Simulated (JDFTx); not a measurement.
LiO under changes of volume

One of the cells (7.608 Å³/atom); the others are scaled copies at fixed shape and fractional positions:

```xyz
2
Lattice="2.6716 0.0000 0.0000 0.0000 2.6716 0.0000 0.0000 0.0000 2.1319" Properties=species:S:1:pos:R:3 pbc="T T T"
O     1.3358    1.3358    1.0659
Li    0.0000    0.0000    0.0000
```

The cell comes from a database or a generator and needn't be the stable form of this composition.

| Quantity | Value |
| --- | --- |
| Program | JDFTx 1.7.0 (patched build) |
| Functional | PBEsol |
| Potentials or basis | PseudoDojo-SR-PBEsol-0.4.1-standard with smoothed tails |
| Cutoff | 1143 eV |
| Density cutoff | 9143 eV |
| k mesh | 10 × 10 × 12 |
| Occupations | fermi-dirac, width 0.05 eV |
| Spin | no spin polarisation |

| volume (Å³/atom) | energy over the lowest point (meV/atom) | pressure (GPa) |
| --- | --- | --- |
| 7.152 | 0.00 | 0.0 |
| 7.304 | 1.08 | -2.2 |
| 7.456 | 4.08 | -4.1 |
| 7.608 | ? | ? |
| 7.760 | 15.04 | -7.3 |
| 7.912 | 22.66 | -8.7 |
| 8.065 | 31.50 | -9.9 |

Question: What does the run at 7.608 Å³/atom give?

Answer: Energy over the lowest point 8.79 meV/atom; pressure -5.8 GPa.

Worked out: A Birch-Murnaghan fit of order 3 (a polynomial in V^(-2/3)) to the other rows has its minimum at 7.15 Å³/atom, just outside them, with B0 = V·E''(V) = 108 GPa and B' = 4.6 at fixed shape and positions, which overstates the stiffness. It gives 8.80 meV/atom at 7.608 Å³/atom, against the run's 8.79, and -dE/dV = -5.8 GPa, against -5.8.

Energies are extrapolated to zero smearing.

Caveats: an odd number of electrons without spin polarisation forces a metal; a magnetic or distorted state may lie lower.

Run times: 7 timed runs behind this (PBEsol equation of state; inputs of 2 atoms) took 24 to 32 s of wall time each (median 28 s), on one thread of Intel Xeon 6975P-C (Granite Rapids). Launch command: `jdftx -c 1 -i LiO.in -o LiO.out`. The hosts were shared with other jobs.
